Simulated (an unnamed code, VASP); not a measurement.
Two plane-wave programs on YN

```
Y N
1.0
     5.27873    0.00000    0.00000
     0.00000   -5.27873    0.00000
     0.00000    0.00000   -5.27873
Y N
4 4
Direct
  0.50000 0.50000 0.00000
  0.00000 0.00000 0.00000
  0.00000 0.50000 0.50000
  0.50000 0.00000 0.50000
  0.75000 0.75000 0.75000
  0.25000 0.25000 0.75000
  0.25000 0.75000 0.25000
  0.75000 0.25000 0.25000
```

Alike in both runs: task single point; functional PBE; k mesh 6 × 6 × 6; occupations gaussian, width 0.02 eV; no spin polarisation.

|  | VASP | unnamed code |
| --- | --- | --- |
| version | VASP 6.6.1 | unnamed code |
| potentials or method | VASP PAW PBE potentials, release 64 (Y_sv, N) | scalar-relativistic, plane waves, PAW |
| plane-wave cutoff (eV) | 520 | 420 |
| valence electrons in the cell | 64 | 64 |

The unnamed code gave:

- gap on the k mesh at the Fermi level (eV): 2.06
- least direct gap on the mesh (eV): 2.09
- pressure (GPa): 0.0

Question: Estimate VASP's values.

Answer: gap on the k mesh at the Fermi level (eV): 2.04; least direct gap on the mesh (eV): 2.07; pressure (GPa): -0.1.

The functional is the same, so the differences come from potentials, cutoffs and numerics.

A k mesh can miss the band edges. A hybrid or GW would open this gap; PBE tends to underestimate it.

How long it took:

- unnamed code: 46 s of wall time on 1 thread of an AMD EPYC 7R43 (Zen 3), started by `dft run input.yaml --threads 1 --pin off --max-ram 2560MiB --backend cpu --events-out ev --progress --plain --runs-dir out`.

Each time is that of a single run on a shared host, so it is rough. A run may also have computed things that aren't shown. The unnamed code was a development build. These times show the scale of the cost.
